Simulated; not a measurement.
## Settings compared: LaP

input.yaml:

```yaml
crystal:
  lattice:
    - [0.0, 3.018533, 3.018533]
    - [3.018533, 0.0, 3.018533]
    - [3.018533, 3.018533, 0.0]
  atoms:
    - { symbol: La, position: [0.0, 0.0, 0.0] }
    - { symbol: P, position: [0.5, 0.5, 0.5] }
  symmetry: { tolerance: 0.0003 }
kpoints:
  mp_grid: { grid: [5, 5, 5], shift: [0, 0, 0] }
magnetization:
  spin_polarized: false
scf:
  occupations: { method: fermi_dirac }
hamiltonian:
  pseudopotentials: { kind: paw }
  xc: pbe
basis:
  ecutwfc: 420
output:
  forces: true
  stress: true
  eigenvalues: true
```

The command:

```bash
dft run input.yaml --threads 1 --pin off --max-ram 2560MiB --backend cpu --events-out ev --progress --plain --runs-dir out
```

Origin of the cell: a database entry, scaled a little.

The smearing width isn't typed, so it takes its default of 0.1 eV.

Output of this run (shortened):

```
Pseudopotentials: kind: paw
Pseudopotential: La, paw, valence charge 11, recommended cutoff 420 eV (normal), La.paw
Pseudopotential: P, paw, valence charge 5, recommended cutoff 420 eV (normal), P.paw
Functional definition: PBE
  exchange = pbe_x(kappa = kappa, mu = beta*pi^2/3)
  correlation = pbe_c(beta = beta)
Crystal: 2 atoms, lattice volume = 55.007 Å³
Basis set: ecut = 420 eV, 1067 PW (Γ), exchange–correlation on 60×60×60 points (8 copies of the dense FFT grid, shifted against one another)
Bands: 12, of which v1, the nominal top of the filled ones, is band 8 counted from 1 (7 counted from 0)
Symmetry: 48 space group operations
Space group: Fm-3m (ITA 225), of the structure as read, at distance tolerance 1.1e-3 Å
k-points: 10 of 125
[… 4 lines left out …]
Initial density: superposition of atomic densities (neutral atoms: chi_scale 0, normalization atom), corrected by the library's trained network
Functional: x = pbe(κ = 0.804, μ = 0.219515), c = pbe(β = 0.066725)
SCF iter   1: F=—  HF=-7008.947764 eV  Δρ=8.63e-4  dr2=7.47e-4
SCF iter   2: F=—  HF=-7008.947062 eV  Δρ=3.54e-4  dr2=7.64e-5
SCF iter   3: F=—  HF=-7008.947080 eV  Δρ=1.06e-4  dr2=3.14e-6
SCF iter   4: F=—  HF=-7008.947086 eV  Δρ=2.55e-5  dr2=1.80e-7
SCF iter   5: F=-7008.947086 eV  HF=-7008.947086 eV  Δρ=5.18e-6  dr2=1.12e-8
SCF iter   6: F=-7008.947086 eV  HF=-7008.947086 eV  Δρ=1.02e-6  dr2=6.94e-10
SCF 1 converged in 6 iterations: F = -7008.947086 eV  dr2 = 6.94e-10
SCF converged after 6 iterations
Free energy (F): -7008.947086 eV
Harris-Foulkes:  -7008.947086 eV  (|F-HF|=1.22e-10)
Internal energy: -7008.927446 eV  (E = F + TS)
E sigma→0 (E₀):  -7008.937266 eV
Entropy (-TS):   -0.019640 eV (-9.820 meV/atom)
Fermi energy:    8.974673 eV
--- Per-component energies (eV) ---
  E_band       = -38.695893
  E_kinetic    = 261.321900
  E_local      = -393.606903  (includes V_loc(G=0)·N_el)
  E_nonlocal   = 129.815516
  E_hartree    = 121.925882
  E_xc         = -201.031225
  E_vxc        = -208.515315  (∫ρ·V_xc dr)
  E_paw        = -5986.078239  (= ΣΔE_a)
  E_vpaw       = -71.563247  (= ΣTr[D̂ρ^β])
  E_aug_tail   = 0.000003  (compensation charges beyond the density's cutoff)
  E_ewald      = -941.274379
  E_smearing   = -0.019640  (= −TS)
  Σ components = -7008.947086   (vs F -7008.947086, Δ=0.00e0)
--- Forces (eV/Å), atoms counted from 1 ---
  atom   1  La    -0.000000     0.000000     0.000000
  atom   2  P      0.000000    -0.000000    -0.000000
  max |Σ_I F_I| component: 0.0 eV/Å
--- Stress (GPa, compression-positive) ---
        0.597987       0.000000      -0.000000
        0.000000       0.597987       0.000000
       -0.000000       0.000000       0.597987
  P = ⅓ Tr σ = 0.5980 GPa (5.980 kbar)
```

The same input was run again with these changes:

1. `basis.ecutwfc` 420 → "800 eV"; `kpoints.mp_grid.grid` [5, 5, 5] → [4, 4, 4]; `scf.lower_state_search` default → "off"
2. `scf.mixing.algorithm` default → msr1; `scf.mixing.beta` default → 0.3; `scf.occupations.method` fermi_dirac → cold; `scf.occupations.width` default → 0.025
3. `scf.occupations.method` fermi_dirac → tetrahedron_uncorrected; typed moments: none
4. `hamiltonian.hubbard` default → { sites: [{ species: P, l: g, u_eff: 30.0 }] }; `scf.max_iter` default → 75

```csv
run,end,SCF iterations,P (GPa),max force component (eV/Å),moment (μB),ΔE(σ→0) (meV/atom)
base,converged,6,0.60,0.000,–,0
1,converged,6,0.68,0.000,–,11.78
2,converged,5,0.66,0.000,–,1.14
3,converged,6,0.99,0.000,–,2.41
4,input refused,0,–,–,–,–
```

Energies are compared only where functional, datasets, charge and starting cell are the same.

Not properties of the system: run 1 (too coarse or loose: `kpoints.mp_grid.grid` = [4, 4, 4]).

Caveats of the base run: no spin-orbit coupling, though heavy elements are present; the k mesh is coarse if the cell is a metal.

Time of the base run: 0.87 s on 1 thread of Arm Neoverse V1 (shared host), peak memory 0.29 GiB, from the program's own first density.
